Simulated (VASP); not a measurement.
Li3ClO:

```
Cl O Li
1.0
     3.90834    0.00000    0.00000
     0.00000    3.90834    0.00000
     0.00000    0.00000    3.90834
Cl O Li
1 1 3
Cartesian
  0.0000 0.0000 0.0000
  1.9542 1.9542 1.9542
  1.9542 1.9542 0.0000
  1.9542 0.0000 1.9542
  0.0000 1.9542 1.9542
```

The cell comes from a database or a generator and needn't be the stable form of this composition.

Base run:

| Item | Value |
| --- | --- |
| Program | VASP 6.6.1 |
| Functional | PBE0 |
| Potentials or basis | VASP PAW PBE potentials, release 64 (Cl, O, Li_sv) |
| Cutoff | 520 eV |
| k mesh | 4 × 4 × 4 |
| Occupations | gaussian, width 0.02 eV |
| Spin | no spin polarisation |

Its results: band gap on the k mesh 7.01 eV, indirect (least direct gap 7.10 eV).

Question: After a change of settings the same cell gave: band gap on the k mesh 6.31 eV, indirect (least direct gap 6.39 eV). Which change was it?
A. functional from PBE0 to HSE06
B. functional from PBE0 to r2SCAN; k mesh from 4 × 4 × 4 to 8 × 8 × 8
C. functional from PBE0 to HSE03
D. functional from PBE0 to r2SCAN-EpsX

Answer: A.

Run times: 5 timed runs behind this (inputs of 5 atoms) took 3.8 to 8 min of wall time each (median 5.2 min), on 2 to 4 MPI ranks of Intel Xeon Platinum 8259CL (Skylake/Cascade Lake) or Intel Xeon Platinum 8488C (Sapphire Rapids). The hosts were shared with other jobs.
